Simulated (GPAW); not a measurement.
The system is Mo.

```
CELL_PARAMETERS angstrom
-1.58381 1.58381 1.58381
1.58381 -1.58381 1.58381
1.58381 1.58381 -1.58381
ATOMIC_POSITIONS crystal
Mo 0.00000 0.00000 0.00000
```

```yaml
Program: GPAW 26.7.0
Task: relaxation of cell and atoms
Functional: LDA
Potentials_or_basis: the program's PAW data sets (release 1.2.1) made for this functional
Cutoff: 600 eV
Basis: pw
k_mesh: 12 × 12 × 12
Occupations: fermi-dirac, width 0.05 eV
Spin: no spin polarisation
```

At the start: pressure -15.0 GPa; volume 15.89 Å³/atom.

Q: How do energy, volume and symmetry change on relaxing?

A: Over 3 steps the energy falls by 43.6 meV/atom and the volume is 15.00 Å³/atom (-5.6 %); space group Im-3m (No. 229, to 0.05 Å).

Step by step:
```csv
step,energy change (eV),largest force (eV/Å),pressure (GPa),volume (Å³)
1,0.0000,0.0000,-15.02,15.89
2,-0.0431,0.0000,1.78,14.91
3,-0.0436,0.0000,-0.12,15.00
```

Final structure:
```cif
data_structure
_symmetry_space_group_name_H-M 'P 1'
_symmetry_Int_Tables_number 1
_cell_length_a 2.6912
_cell_length_b 2.6912
_cell_length_c 2.6912
_cell_angle_alpha 109.471
_cell_angle_beta 109.471
_cell_angle_gamma 109.471
_cell_volume 15.00
loop_
_atom_site_label
_atom_site_type_symbol
_atom_site_fract_x
_atom_site_fract_y
_atom_site_fract_z
_atom_site_occupancy
Mo1 Mo 0.00000 0.00000 0.00000 1
```

Caveat: the real-space grid changes only in steps as the cell moves.

Run time: the LDA cell relaxation behind this took 21 s (wall time) on one thread of Arm Neoverse V2. The host was shared, so the time is rough.
